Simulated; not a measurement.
Runs of the program on BaHg. The structure is cubic, space group Pm-3m (No. 221). Conventional cell: a = 4.179 Å, b = 4.179 Å, c = 4.179 Å, α = 90.00°, β = 90.00°, γ = 90.00°. Around Hg (site symmetry m-3m) lie 8 Ba at 3.62 Å. Around Ba (site symmetry m-3m) lie 8 Hg at 3.62 Å. The cell comes from a database or a generator and needn't be the stable form of this composition.

```tsv
task	level	spin	cell	k mesh	cutoff (eV)	points for each segment of the path	target pressure (GPa)	gap on the mesh (eV)	pressure (GPa)
band structure	PBEsol	SOC, no magnetisation	as given	5 × 5 × 5	420	14	-	none	-1.8
band structure	LDA	off	as given	7 × 7 × 7	420	14	-	none	(a)
band structure	PBE	off	as given	7 × 7 × 7	420	14	-	none	(b)
band structure	r2SCAN	off	as given	7 × 7 × 7	500	14	-	none	-0.2
relaxation of cell and atoms	PBE	off	relaxed to 20 GPa	7 × 7 × 7	420	-	20	none	20.0
band structure	BLYP	off	as given	7 × 7 × 7	420	14	-	none	2.4
band structure	revPBE	off	as given	7 × 7 × 7	420	14	-	none	1.5
band structure	PBEsol	off	as given	5 × 5 × 5	420	14	-	none	-1.5
band structure	RPBE	off	as given	7 × 7 × 7	420	14	-	none	1.9
relaxation of cell and atoms	PBE	off	relaxed to 30 GPa	7 × 7 × 7	420	-	30	none	30.0
relaxation of cell and atoms	PBE	off	relaxed to 10 GPa	7 × 7 × 7	420	-	10	none	10.0
band structure	PBEsol	off	as given	7 × 7 × 7	420	14	-	none	-1.5
```

Alike in all rows: potentials or basis built-in PAW; smearing fermi-dirac 0.05 eV.

Problem. Fill in the values left out.

Solution. (a) -2.9; (b) 0.5.

Caveats: the PAW data sets come from PBE, with cores solved anew for the run's functional, which leaves a small shift of forces and pressure (some runs); spin-orbit coupling is left out, which moves the levels of the heavy elements (some runs); the plane-wave basis is chosen anew once the cell has moved, so the energies of steps on either side of that aren't comparable (some runs).

A k mesh can miss the band edges, and rows without SOC leave out spin-orbit coupling on Ba, Hg.

A gap of «none» marks a metal or a gap under the smearing width.

Run times: 12 timed runs behind this (inputs of 2 atoms) took 2.2 to 18 s of wall time each (median 3.7 s), on 2 threads of Arm Neoverse V1. For example: PBEsol band structure (2 runs), 2.2 to 2.9 s each; revPBE band structure, 3.1 s; LDA band structure, 3.4 s; BLYP band structure, 3.9 s; r2SCAN band structure, 5.9 s; PBEsol band structure with spin-orbit coupling, 18 s. Launch command: `dft run input.yaml --threads 2 --pin off --max-ram 5632MiB --backend cpu --events-out ev --progress --plain --runs-dir out`. Each time covers all that its run computed. The hosts were shared, and the program was a development build.
